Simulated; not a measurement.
Input for the program (plane-wave DFT), Bi2Te2Se:

```yaml
crystal:
  lattice:
    - [2.1609687617, 1.2476358963, 10.5855712543]
    - [-2.1609687617, 1.2476358963, 10.5855712543]
    - [0.0, -2.4952717926, 10.5855712543]
  atoms:
    - { symbol: Bi, position: [0.60827876, 0.60827876, 0.60827876] }
    - { symbol: Bi, position: [0.39172124, 0.39172124, 0.39172124] }
    - { symbol: Te, position: [0.21959513, 0.21959513, 0.21959513] }
    - { symbol: Te, position: [0.78040487, 0.78040487, 0.78040487] }
    - { symbol: Se, position: [0.0, 0.0, 0.0] }
basis: {}
kpoints:
  mp_grid: { grid: [6, 6, 6] }
hamiltonian:
  xc: pbe
scf:
  occupations: { method: gaussian, width: 0.1 }
output:
  forces: true
  stress: true
  eigenvalues: true
```

Command:

```bash
dft run input.yaml --threads 1 --pin off --max-ram 1331MiB --backend cpu --events-out ev --progress --plain --runs-dir out
```

Output, shortened (HF is the Harris–Foulkes energy, dr2 the density residual in eV):

```text
basis.fft_grid_basis auto: the FFT boxes are laid along the combinations [[1, 0, -1], [0, 1, -1], [0, 0, 1]] of the cell's own vectors, 4.322, 4.322 and 10.876 Å long. The dense box has 30×30×75 points. Along the cell's own vectors, as sized, it would have 75×75×75, 6.25 times as many. Of the 12 symmetry operations that the crystal satisfies within crystal.symmetry.tolerance (time reversal apart …
Pseudopotential: Bi, paw, valence charge 15, recommended cutoff 420 eV (normal)
Pseudopotential: Te, paw, valence charge 16, recommended cutoff 420 eV (normal)
Pseudopotential: Se, paw, valence charge 16, recommended cutoff 420 eV (normal)
Crystal: 5 atoms, lattice volume = 171.239 Å³
Basis set: ecut = 420 eV, 3335 PW (Γ), FFT grids on a1−a3, a2−a3, a3, exchange–correlation on 60×60×150 points (8 copies of the dense FFT grid, shifted against one another)
Bands: 47, of which v1, the nominal top of the filled ones, is band 39 counted from 1 (38 counted from 0)
Symmetry: 12 space group operations
Space group: R-3m (ITA 166), of the structure as read, at distance tolerance 5.6e-5 Å
k-points: 32 of 216
Initial density: superposition of atomic densities, corrected by the library's trained network
SCF iter   1: HF=-44223.620649 eV  Δρ=1.09e-3  dr2=3.24e-3
SCF iter   2: HF=-44223.618001 eV  Δρ=5.50e-4  dr2=4.57e-4
SCF iter   3: HF=-44223.618261 eV  Δρ=3.04e-4  dr2=1.80e-4
automatic band count: iteration 3 solves 46 bands in place of 47: the levels show a gap, and the empty bands left out lie too high to hold charge; the band table lists the bands solved (type scf.n_extra_bands for more)
SCF iter   4: HF=-44223.618458 eV  Δρ=1.21e-4  dr2=1.12e-4
SCF iter   5: HF=-44223.618450 eV  Δρ=4.57e-5  dr2=6.65e-6
SCF iter   6: HF=-44223.618348 eV  Δρ=1.52e-5  dr2=4.25e-7
SCF iter   7: F=-44223.618349 eV  HF=-44223.618349 eV  Δρ=4.07e-6  dr2=4.56e-8
SCF 1 converged in 7 iterations: F = -44223.618349 eV  dr2 = 4.56e-8
SCF converged after 7 iterations
Free energy (F): -44223.618349 eV
E sigma→0 (E₀):  -44223.618348 eV
Entropy (-TS):   -0.000002 eV (-0.000 meV/atom)
Fermi energy:    8.211821 eV
--- Forces (eV/Å), atoms counted from 1 ---
  atom   1  Bi     0.00000000    -0.00000000     0.05713709
  atom   2  Bi     0.00000000     0.00000000    -0.05713709
  atom   3  Te     0.00000000    -0.00000000    -0.14065270
  atom   4  Te     0.00000000     0.00000000     0.14065270
  atom   5  Se    -0.00000000     0.00000000     0.00000000
--- Stress (GPa, compression-positive) ---
        0.883011       0.000000       0.000000
        0.000000       0.883011      -0.000000
        0.000000       0.000000       0.821661
  P = ⅓ Tr σ = 0.8626 GPa (8.626 kbar)
```

These settings were drawn at random to show what each does; none of the numbers is a converged property of the crystal.

Time and hardware: of two timed runs behind this (PBE single point; inputs of 5 atoms), the shorter took 14 s of wall time and the longer 16 s, on one thread (processor not recorded). The program was a development build.
